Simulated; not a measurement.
**Infrared modes and screening in CsICl2 (R-3m)**

Perturbation theory with PBEsol on the PBEsol cell, ground state and force constants on a 4×4×4 mesh. Calculated for a static, non-magnetic cell.

It is trigonal, R-3m (No. 166); a = 6.222 Å, c = 12.313 Å in the conventional setting, 34.40 Å³ an atom. Around Cs lie 8 Cl at 3.61–3.63 Å; around I lie 2 Cl at 2.54 Å; around Cl lie 1 I at 2.54 Å and 4 Cs at 3.61–3.63 Å.

```
CELL_PARAMETERS angstrom
3.11110 1.79620 4.10445
-3.11110 1.79620 4.10445
0.00000 -3.59239 4.10445
ATOMIC_POSITIONS crystal
Cs 0.00000 0.00000 0.00000
I 0.50000 0.50000 0.50000
Cl 0.70644 0.70644 0.70644
Cl 0.29356 0.29356 0.29356
```

Optical modes without the longitudinal term:

| ω (cm⁻¹) | degeneracy | IR intensity, summed over the level ((D/Å)²/amu) |
| --- | --- | --- |
| 41 | 1 | 0.62 |
| 52 | 2 | 1.13 |
| 88 | 2 | 0.00 |
| 115 | 2 | 0.68 |
| 222 | 1 | 11.02 |
| 263 | 1 | 0.00 |

All optical modes at Γ are real, from 41 to 263 cm⁻¹ without the longitudinal term; this says nothing of other wave vectors. With the long-range field the highest mode reaches 293 cm⁻¹. Of the real levels 4 are infrared active, the strongest at 222 cm⁻¹.

ε∞: 2.93 along x and y, 4.77 along z. With the ions relaxed, ε⁰ is 6.5 along x and y, 14.0 along z. Born charges, averaged over directions: Cs +1.46, I +1.10, Cl -1.28 e.

For comparison, on the r2SCAN cell the mean ε∞ is 3.20 with r2SCAN (ground state on 4×4×4; least gap 2.54 eV), 3.33 with PBE (ground state on 4×4×4; least gap 2.21 eV).

No spin-orbit coupling is included; it can move band edges with weight on the heavy atoms by tenths of an eV.

Run times: 8 timed runs behind this took 4.8 to 70 s of wall time each (median 13 s), on 2 threads of Intel Xeon 6975P-C (Granite Rapids). Of these: PBE band structure (4 atoms), 4.8 s; PBEsol relaxation (4 atoms), 5.7 s; r2SCAN single point (4 atoms), 7.1 s; PBE relaxation (4 atoms), 9.5 s; r2SCAN relaxation (4 atoms), 16 s; PBEsol phonon run, 36 s. This isn't a like-for-like benchmark. The hosts were shared, so the times are rough. The program was a development build.
